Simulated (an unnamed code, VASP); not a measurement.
## Two plane-wave programs on Mg3Sb

```
CELL_PARAMETERS angstrom
0.00000 3.67500 3.67500
3.67500 0.00000 3.67500
3.67500 3.67500 0.00000
ATOMIC_POSITIONS crystal
Sb 0.50000 0.50000 0.50000
Mg 0.75000 0.75000 0.75000
Mg 0.25000 0.25000 0.25000
Mg 0.00000 0.00000 0.00000
```

Change from the starting cell: volume scaled by 1.02.

Alike in both runs: task single point; functional PBE; k mesh 6 × 6 × 6; occupations fermi-dirac, width 0.05 eV; no spin polarisation.

|  | VASP | unnamed code |
| --- | --- | --- |
| version | VASP 6.6.1 | unnamed code |
| potentials or method | VASP PAW PBE potentials, release 64 (Sb, Mg) | unnamed-code PAW |
| plane-wave cutoff (eV) | 520 | 420 |
| valence electrons in the cell | 11 | 45 |

|  | VASP | unnamed code | unnamed code less VASP |
| --- | --- | --- | --- |
| gap on the k mesh at the Fermi level (eV) | none | none | - |
| pressure (GPa) | -0.9 | -0.9 | +0.06 |

A gap of «none» marks a metal or a gap that the smearing closes. The two sets of potentials don't hold the same shells in valence.

The runs have no spin-orbit coupling, so splittings on Sb are missing.

Cost of the runs:

- unnamed code: 1.2 s of wall time on 2 threads of an Arm Neoverse V1, started by `dft run input.yaml --threads 2 --pin off --max-ram 5120MiB --backend cpu --events-out ev --progress --plain --runs-dir out`.

Each time is that of a single run on a host shared with other jobs, which can slow it. A run may also have computed things that aren't shown. The unnamed code was a development build. These times show the scale of the cost.
